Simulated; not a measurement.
**SrPb$_{3}$: stiffness from a series of strains**

```yaml
crystal:
  lattice:
    - [4.95500, 0.00000, 0.00000]
    - [0.00000, 4.95500, 0.00000]
    - [0.00000, 0.00000, 5.02500]
  atoms:
    - { symbol: Sr, position: [0.00000, 0.00000, 0.00000] }
    - { symbol: Pb, position: [0.50000, 0.50000, 0.00000] }
    - { symbol: Pb, position: [0.00000, 0.50000, 0.50000] }
    - { symbol: Pb, position: [0.50000, 0.00000, 0.50000] }
```

Atoms are numbered in the order listed.

The cell is COD entry 1523141, as deposited and not checked against the literature; nothing was relaxed. It is an old determination, and later ones may differ.

Spin–orbit coupling is left out, though it moves levels of the heavy atoms by tenths of an eV or more.

All numbers below come from DFT, LDA, all-electron LAPW, scalar-relativistic.

Numerical set-up: a Γ-centred 7×7×7 k mesh, Fermi–Dirac smearing of 0.03 eV, basis error target 1 meV/atom, no spin polarisation.

The strain is applied along the Cartesian axes of the cell as listed (the other components stay zero). Fractional coordinates are held (clamped ions).

σ is the change of stress from the unstrained cell, whose pressure is -2.44 GPa (positive in compression); in σ tension is positive, so slopes are stress–strain coefficients at that pressure. In a metal the k mesh adds noise.

Only quantities that a quadratic follows smoothly over the whole series are listed; rougher ones are left out.

```csv
εzz,σzz (GPa),σxx (GPa)
-0.0200,-1.05,-0.54
-0.0100,-0.54,-0.26
0.0000,0.00,0.00
0.0200,0.98,0.47
```

(1) Fit the series and read off the stiffness at zero strain.

(2) One run, at εzz = 0.0100, is withheld. Predict its row.

## Answers

(1) Least-squares fits y = p0 + p1 x + p2 x² to the rows give σzz (GPa): p1 = 50.9, p2 = -66; σxx (GPa): p1 = 25.2, p2 = -89. So C33 = 51 GPa and C13 = 25 GPa, for these axes.

(2) The fits give 0.49, 0.24; the run gave 0.51, 0.24.

Run times: 5 timed runs behind this (inputs of 4 atoms) took 1.8 to 2.7 min of wall time each (median 1.9 min), on one thread of Arm Neoverse V1. Launch command: `dft run input.yaml --threads 1 --pin off --max-ram 4096MiB --backend cpu --events-out ev --progress --plain --runs-dir out`. The hosts were shared with other jobs. The program was a development build.
